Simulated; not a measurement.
# How far is PAW off for La?

```yaml
crystal:
  lattice:
    - [0.00000, 2.66133, 2.66133]
    - [2.66133, 0.00000, 2.66133]
    - [2.66133, 2.66133, 0.00000]
  atoms:
    - { symbol: La, position: [0.00000, 0.00000, 0.00000] }
```

Structure from Materials Project entry mp-156 (possibly hypothetical), not relaxed further.

No spin–orbit coupling, which matters for the heavy atoms here.

Methods: DFT, r2SCAN, PAW with the program's default frozen-core files, scalar-relativistic; DFT, r2SCAN, all-electron PAW with datasets made for the crystal, scalar-relativistic; DFT, r2SCAN, all-electron LAPW, scalar-relativistic.

For PAW: a Γ-centred 13×13×13 k mesh, Fermi–Dirac smearing of 0.08 eV, cutoff 500 eV, no spin polarisation; the PAW files were made with PBE, and the program remakes their frozen cores for this functional. The crystal-made all-electron datasets (AE datasets) take a cutoff of 260 eV at this cell. LAPW targets a basis error of 0.25 meV/atom. The runs share mesh, smearing and spin set-up. Plane-wave (PAW) pressures include the program's estimate of the Pulay term.

Stress and pressure are positive in compression.

Levels count from the Fermi level.

| quantity | PAW | AE datasets | LAPW |
| --- | --- | --- | --- |
| pressure (GPa) | -0.43 | -0.40 | -0.40 |
| highest filled level at Γ (eV) | -3.313 | -3.314 | -3.314 |
| lowest empty level at Γ (eV) | 1.502 | 1.541 | 1.542 |
| highest filled level at X (eV) | -1.426 | -1.430 | -1.429 |
| lowest empty level at X (eV) | 2.135 | 2.177 | 2.177 |

PAW's pressure differs from the LAPW value by -0.03 GPa.

Timing: 3 timed runs behind this took 11 to 17 s of wall time each, on one thread (processor not recorded). The program was a development build.
